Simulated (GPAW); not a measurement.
Runs of GPAW 26.7.0 on MgB2. It takes space group P6/mmm (No. 191, hexagonal). The conventional cell has a = 3.085 Å, b = 3.085 Å, c = 3.523 Å, α = 90.00°, β = 90.00°, γ = 120.00°. Mg (site symmetry 6/mmm) is surrounded by 12 B at 2.51 Å. Around B (site symmetry -6m2) lie 3 B at 1.78 Å. 

```tsv
task	level	potentials or basis	cell	cutoff (eV)	optimizer	fmax	max steps	target pressure	band path	grid spacing	gap on the mesh (eV)	pressure (GPa)	V0 of scaled cells (Å³/atom)	relaxed volume (Å³/atom)	B0 (GPa)
relaxation of cell and atoms	PBEsol+D4	PAW data sets generated in the run's folder for this functional, pw	relaxed	800	BFGS	0.01 eV/Å	40	-	-	-	none	-0.1	-	9.31	-
relaxation of cell and atoms	RPBE+D3(BJ)	the program's PAW data sets (release 1.2.1) made for this functional, pw	relaxed to 1 GPa	800	BFGS	0.02 eV/Å	40	1 GPa	-	-	none	0.9	-	-	-
relaxation of cell and atoms	PBE+D4	GPAW PAW data sets (gpaw-data 1.2.1), pw	relaxed	800	FIRE	0.05 eV/Å	100	-	-	-	none	0.2	-	(b)	-
band structure	PBEsol	PAW data sets generated in the run's folder for this functional, pw	as given	800	-	-	-	-	GMKGALHA,LM,KH	-	-	-3.3	-	-	-
relaxation of cell and atoms	PBE+D3	GPAW PAW data sets (gpaw-data 1.2.1), pw	relaxed	800	LBFGS	0.02 eV/Å	100	-	-	-	none	-0.1	-	(d)	-
equation of state	LDA	PAW data sets generated in the run's folder for this functional, pw	as given	800	-	-	-	-	-	-	-	-	(c)	-	165
equation of state	optPBE-vdW	GPAW PAW data sets (gpaw-data 1.2.1), pw	as given	800	-	-	-	-	-	-	-	-	(a)	-	150
relaxation of cell and atoms	PBEsol+D3	PAW data sets generated in the run's folder for this functional, pw	relaxed to -1 GPa	800	BFGS	0.01 eV/Å	60	-1 GPa	-	-	none	-1.1	-	-	-
equation of state	PBE	GPAW PAW data sets (gpaw-data 1.2.1), other valence, pw	as given	800	-	-	-	-	-	-	-	-	9.64	-	154
relaxation of cell and atoms	TASK	GPAW PAW data sets (gpaw-data 1.2.1), pw	relaxed	800	BFGS	0.01 eV/Å	100	-	-	-	none	0.0	-	10.36	-
```

Alike in all rows: no spin polarisation; k mesh 7 × 7 × 5; smearing fermi-dirac 0.05 eV.

Problem. Estimate the missing entries.

Solution. (a) 9.71; (b) 9.32; (c) 9.20; (d) 9.34.

Caveats: the real-space grid changes only in steps as the cell moves (some runs); pairwise dispersion overbinds metals, which lowers pressure and volume (some runs); the cell was scaled at fixed shape and fractional positions, which overstates the stiffness of a crystal with free parameters, most of all of layers and chains (some runs); the PAW data sets were made with another functional, which shifts forces and pressure a little (some runs).

A gap of «none» marks a metal or a gap under the smearing width.

Time and hardware: 10 timed runs behind this (inputs of 3 atoms) took 35 s to 5.1 min of wall time each (median 57 s), on one thread of various Arm Neoverse and Intel Xeon processors. For example: PBE+D3 cell relaxation, 35 s; RPBE+D3(BJ) cell relaxation, 39 s; PBE equation of state, 49 s; LDA equation of state, 65 s; PBEsol+D4 cell relaxation, 1.8 min; TASK cell relaxation, 5.1 min. The times give a sense of scale, and aren't a controlled comparison. The hosts were shared with other jobs, which can slow a run.
